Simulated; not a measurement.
# EuS (Fm-3m): further runs, part 2 of 2

Earlier steps stand in the parts before.

## 6. Single point, PBE, collinear spin, ferromagnetic start

The input, input.yaml:

```yaml
crystal:
  lattice:
    - [0.0, 2.9785, 2.9785]
    - [2.9785, 0.0, 2.9785]
    - [2.9785, 2.9785, 0.0]
  atoms:
    - { symbol: Eu, position: [0.0, 0.0, 0.0], spin: 7.0 }
    - { symbol: S, position: [0.5, 0.5, 0.5] }
hamiltonian:
  xc: pbe
  pseudopotentials: { kind: paw }
magnetization:
  spin_polarized: true
kpoints:
  mp_grid: { grid: [8, 8, 8] }
scf:
  occupations: { method: gaussian, width: 0.026 }
output:
  forces: true
  stress: true
  eigenvalues: true
```

Potentials or basis: built-in PAW.

Run with:

```
dft run input.yaml --threads 2 --pin off --max-ram 5632MiB --backend cpu --events-out ev --progress --plain --runs-dir out
```

The program printed:

```text
Warning: RAYON_NUM_THREADS=2 ignored (pool sized by the plan → 2); use --threads N
Engine: dft, aarch64-unknown-linux-gnu
Pseudopotentials: kind: paw
Pseudopotential: Eu, paw, valence charge 17, recommended cutoff 420 eV (normal), Eu.paw
Pseudopotential: S, paw, valence charge 6, recommended cutoff 420 eV (normal), S.paw
Functional definition: PBE
  parameter kappa = 0.804
  parameter beta = 0.06672455060314922
  exchange = pbe_x(kappa = kappa, mu = beta*pi^2/3)
  correlation = pbe_c(beta = beta)
Crystal: 2 atoms, lattice volume = 52.847 Å³
Basis set: ecut = 420 eV, 1037 PW (Γ), exchange–correlation on 60×60×60 points (8 copies of the dense FFT grid, shifted against one another)
Bands: 19, of which v1, the nominal top of the filled ones, is band 12 counted from 1 (11 counted from 0)
Symmetry: 48 space group operations
Space group: Fm-3m (ITA 225), of the structure as read, at distance tolerance 3.8e-5 Å
Magnetic group: BNS 225.116 (UNI 1618), of the structure as read, at distance tolerance 3.8e-5 Å
k-points: 29 of 512
Non-local potential: Eu, projectors of the file, l = 0: 3, l = 1: 2, l = 2: 2, l = 3: 3
Non-local potential: S, projectors of the file, l = 0: 2, l = 1: 2, l = 2: 2
PAW form: soft (Blöchl's): semilocal exchange-correlation on the pseudo side does not see the compensation charge
PAW one-centre angular grid: Eu, 590 points (default); XC on 64 Gauss nodes
PAW one-centre angular grid: S, 110 points (default); XC on 64 Gauss nodes
Initial density: superposition of atomic densities (chi_scale 0.1, normalization cell)
Starting moments: Σ|m| = 7 μB on 1 of 2 sites
Initial wavefunctions: pseudopotential atomic-orbital guess
Functional: x = pbe(κ = 0.804, μ = 0.2195149727645171), c = pbe(β = 0.06672455060314922)
SCF iter   1: F=—  HF=-9672.009085 eV  |F-HF|=—  |Δ(HF+E_count)|=         —  Δρ=4.00e-2 (↑4.00e-2 ↓2.35e-2)  dr2=9.88e-1  dr2_m=3.63e-1  M=6.863 μB ∫|m|=6.954 μB  β_m=0.30  ethr=3.10e-3  ⟨swp⟩=6.1  Hψ=5256  notcnv=0
Mixer restart at iter 1: flushing history
[... 10 lines left out ...]
SCF iter   9: F=—  HF=-9672.892719 eV  |F-HF|=—  |Δ(HF+E_count)|=   1.38e-4  Δρ=1.59e-4 (↑1.59e-4 ↓6.72e-5)  dr2=1.78e-5  dr2_m=2.32e-6  M=6.988 μB ∫|m|=7.121 μB  β_m=0.95  ethr=5.96e-7  ⟨swp⟩=2.7  Hψ=2090  notcnv=0  defer=71
SCF iter  10: F=—  HF=-9672.889439 eV  |F-HF|=—  |Δ(HF+E_count)|=   3.28e-3  Δρ=4.67e-5 (↑4.67e-5 ↓1.45e-5)  dr2=1.12e-6  dr2_m=2.39e-7  M=6.988 μB ∫|m|=7.121 μB  β_m=0.98  ethr=7.75e-8  ⟨swp⟩=2.0  Hψ=1833  notcnv=0  defer=71
SCF iter  11: F=—  HF=-9672.889441 eV  |F-HF|=—  |Δ(HF+E_count)|=   1.52e-6  Δρ=4.62e-6 (↑4.62e-6 ↓2.04e-6)  dr2=1.62e-8  dr2_m=2.58e-9  M=6.988 μB ∫|m|=7.121 μB  β_m=0.97  ethr=4.86e-9  ⟨swp⟩=2.0  Hψ=1767  notcnv=0  defer=71
SCF iter  12: F=-9672.889441 eV  HF=-9672.889441 eV  |F-HF|=1.04e-9  |Δ(HF+E_count)|=   2.98e-8  Δρ=2.70e-6 (↑2.70e-6 ↓5.78e-7)  dr2=3.54e-9  dr2_m=8.51e-10  M=6.988 μB ∫|m|=7.121 μB  ethr=7.04e-11  ⟨swp⟩=5.7  Hψ=4545  notcnv=0
SCF 1 converged in 12 iterations: F = -9672.889441 eV  dr2 = 3.54e-9
SCF converged after 12 iterations
Magnetization: 6.9883 μB (14.9941 up, 8.0059 down)
Absolute magnetization: 7.1210 μB (∫|ρ↑−ρ↓|, with the PAW one-centre terms)
Spin contamination: 0.0109 ħ² per cell (⟨S²⟩ above its minimum at these occupations)
Per-site moments (μB) at R_I (Å): [(6.762747166779587, 1.22863125), (-0.05983179535773487, 1.22863125)]
Free energy (F): -9672.889441 eV
Harris-Foulkes:  -9672.889441 eV  (|F-HF|=1.04e-9)
Internal energy: -9672.889195 eV  (E = F + TS)
E sigma→0 (E₀):  -9672.889318 eV
Entropy (-TS):   -0.000246 eV (-0.123 meV/atom)
Fermi energy:    10.288299 eV
--- Per-component energies (eV) ---
  E_band       = -7.567472
  E_kinetic    = 460.186114
  E_local      = -2149.954513  (includes V_loc(G=0)·N_el)
  E_nonlocal   = 499.467780
  E_hartree    = 850.457725
  E_xc         = -276.232779
  E_vxc        = -292.758591  (∫ρ·V_xc dr)
  E_paw        = -6987.168842  (= ΣΔE_a)
  E_vpaw       = -225.420712  (= ΣTr[D̂ρ^β])
  E_aug_tail   = 0.000002  (compensation charges beyond the density's cutoff)
  E_ewald      = -2069.644683
  E_smearing   = -0.000246  (= −TS)
  E_closure    = -0.000000  (closes the sum)
  Σ components = -9672.889441   (vs F -9672.889441, Δ=0.00e0)
--- Forces (eV/Å), atoms counted from 1 ---
  atom   1  Eu    -0.00000000     0.00000000     0.00000000
  atom   2  S      0.00000000    -0.00000000     0.00000000
  max |Σ_I F_I| component: 1.77e-30 eV/Å
--- Stress (GPa, compression-positive) ---
       -2.471087      -0.000000      -0.000000
        0.000000      -2.471087       0.000000
       -0.000000       0.000000      -2.471087
  P = ⅓ Tr σ = -2.4711 GPa (-24.711 kbar)
--- Band table (eV; the first three rows and the last of 58) ---
  k-point 0 ↑: bands = ["-31.1200", "-9.8245", "-9.8245", "-9.8245", "-3.1219", "7.5786", "7.5786", "7.5786", "9.9190", "10.0768", "10.0768", "10.0768", "10.3937", "10.3937", "10.3937", "11.1717", "11.4356", "11.4356", "11.4356"]
  k-point 1 ↑: bands = ["-31.1180", "-9.8760", "-9.8281", "-9.8281", "-3.0036", "7.0310", "7.3785", "7.3785", "9.9112", "10.0468", "10.0468", "10.0775", "10.2186", "10.2585", "10.2585", "11.4706", "11.7291", "11.7291", "12.0573"]
  k-point 2 ↑: bands = ["-31.1135", "-9.9957", "-9.8369", "-9.8369", "-2.7133", "6.0460", "6.9661", "6.9661", "9.8984", "9.9951", "9.9951", "10.0791", "10.1023", "10.1160", "10.1160", "11.8156", "12.4522", "12.4522", "13.4355"]
  k-point 28 ↓: bands = ["-28.0225", "-7.7253", "-7.7253", "-7.6894", "-2.5370", "6.3937", "6.8056", "6.8056", "12.5796", "12.5796", "14.4638", "14.5671", "14.6071", "14.6071", "14.7590", "15.0017", "15.0017", "15.0267", "15.3970"]
```

Wall time 2.8 s (2 threads of Arm Neoverse V2, shared host); peak memory 0.37 GiB.

Results:

* Free energy: -9672.8894 eV
* Pressure: -2.5 GPa
* Band gap on the k mesh: none (metal or under the smearing width)
* Net moment: 6.99 μB per cell
* Absolute moment: 7.12 μB per cell
* Site moments: Eu +6.76; S -0.06 μB

Caveat: spin-orbit coupling is left out, which moves the levels of the heavy elements; a cell with one magnetic atom can't hold antiferromagnetic order, which such compounds often take; without U or exact exchange the f levels are misplaced, which can shift volumes. The state reached can hang on the start; a lower one may exist.

## 7. Overview

| smearing | gap on the mesh (eV) | pressure (GPa) | moment (μB) |
| --- | --- | --- | --- |
| gaussian 0.022 eV | none | -2.5 | 6.99 |
| gaussian 0.023 eV | none | -2.5 | 6.99 |
| gaussian 0.024 eV | none | -2.5 | 6.99 |
| gaussian 0.025 eV | none | -2.5 | 6.99 |
| gaussian 0.026 eV | none | -2.5 | 6.99 |

Alike in all rows: task single point; level PBE; potentials or basis built-in PAW; spin collinear, ferromagnetic start; cell as given; k mesh 8 × 8 × 8; cutoff (eV) 420.

Every run on the cell as given and a fine mesh finds a metal.

Caveats: spin-orbit coupling is left out, which moves the levels of the heavy elements; a cell with one magnetic atom can't hold antiferromagnetic order, which such compounds often take; without U or exact exchange the f levels are misplaced, which can shift volumes.

Absolute energies hang on the potentials; compare differences alone.

## 8. How close it comes

Step 2. Measured gap of EuS: 1.72 eV (optical; 300 K; powder; “Crystal-field mediated electronic transitions of EuS up to 35 GPa”, 2022, pmc:8786971). This calculation gives 0.00 eV (-1.72 eV). So large a miss can be the level of theory's own, or it may mean another phase, state or a wrong row. Spin-orbit coupling on Eu is left out. The value is that of PBE on a finite k mesh, which can miss the band edges, without temperature or zero-point motion. Semilocal functionals fall short of measured gaps as a rule. The run's magnetic order (collinear spin, ferromagnetic start) needn't be the measured crystal's.

Step 3. Measured gap of EuS: 1.72 eV (optical; 300 K; powder; “Crystal-field mediated electronic transitions of EuS up to 35 GPa”, 2022, pmc:8786971). This calculation gives 0.00 eV (-1.72 eV). So large a miss can be the level of theory's own, or it may mean another phase, state or a wrong row. Spin-orbit coupling on Eu is left out. The value is that of PBE on a finite k mesh, which can miss the band edges, without temperature or zero-point motion. Semilocal functionals fall short of measured gaps as a rule. The run's magnetic order (collinear spin, ferromagnetic start) needn't be the measured crystal's.

Step 4. Measured gap of EuS: 1.72 eV (optical; 300 K; powder; “Crystal-field mediated electronic transitions of EuS up to 35 GPa”, 2022, pmc:8786971). This calculation gives 0.00 eV (-1.72 eV). So large a miss can be the level of theory's own, or it may mean another phase, state or a wrong row. Spin-orbit coupling on Eu is left out. The value is that of PBE on a finite k mesh, which can miss the band edges, without temperature or zero-point motion. Semilocal functionals fall short of measured gaps as a rule. The run's magnetic order (collinear spin, ferromagnetic start) needn't be the measured crystal's.

Step 5. A measured gap of EuS is 1.72 eV (optical; 300 K; powder; “Crystal-field mediated electronic transitions of EuS up to 35 GPa”, 2022, pmc:8786971); the calculated 0.00 eV misses it by -1.72 eV. So large a miss can be the level of theory's own, or it may mean another phase, state or a wrong row. Spin-orbit coupling on Eu is left out. The value is that of PBE on a finite k mesh, which can miss the band edges, without temperature or zero-point motion. Semilocal functionals fall short of measured gaps as a rule. The run's magnetic order (collinear spin, ferromagnetic start) needn't be the measured crystal's.

Step 6. Measured gap of EuS: 1.72 eV (optical; 300 K; powder; “Crystal-field mediated electronic transitions of EuS up to 35 GPa”, 2022, pmc:8786971). This calculation gives 0.00 eV (-1.72 eV). So large a miss can be the level of theory's own, or it may mean another phase, state or a wrong row. Spin-orbit coupling on Eu is left out. The value is that of PBE on a finite k mesh, which can miss the band edges, without temperature or zero-point motion. Semilocal functionals fall short of measured gaps as a rule. The run's magnetic order (collinear spin, ferromagnetic start) needn't be the measured crystal's.
